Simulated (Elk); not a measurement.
The system is MgS (Niningerite).

```
S Mg
1.0
     0.00000    2.60165    2.60165
     2.60165    0.00000    2.60165
     2.60165    2.60165    0.00000
S Mg
1 1
Direct
  0.50000 0.50000 0.50000
  0.00000 0.00000 0.00000
```

Base run:

* Program: Elk 11.2.3 (patched build)
* Functional: PBE
* Potentials or basis: APW+lo converged
* rgkmax: 10
* k mesh: 9 × 9 × 9
* Occupations: fermi-dirac, width 0.05 eV
* Spin: no spin polarisation

Its results: band gap on the k mesh 2.92 eV, indirect (least direct gap 3.72 eV).

Question: The run is repeated on the same cell with these changes: functional from PBE to PBEsol. What comes out?

Answer: Band gap on the k mesh 2.83 eV, indirect (least direct gap 3.59 eV).

Caveats: an odd mesh through Γ misses points on the zone boundary, where band edges often lie.

Not every run made on this cell is shown here.

Wall time of the runs with 2 atoms in the input: PBE single point, 28 s on 4 threads of Arm Neoverse V1; PBEsol single point, 43 s on 2 threads of Arm Neoverse V2. This isn't a like-for-like benchmark. The hosts were shared with other jobs.
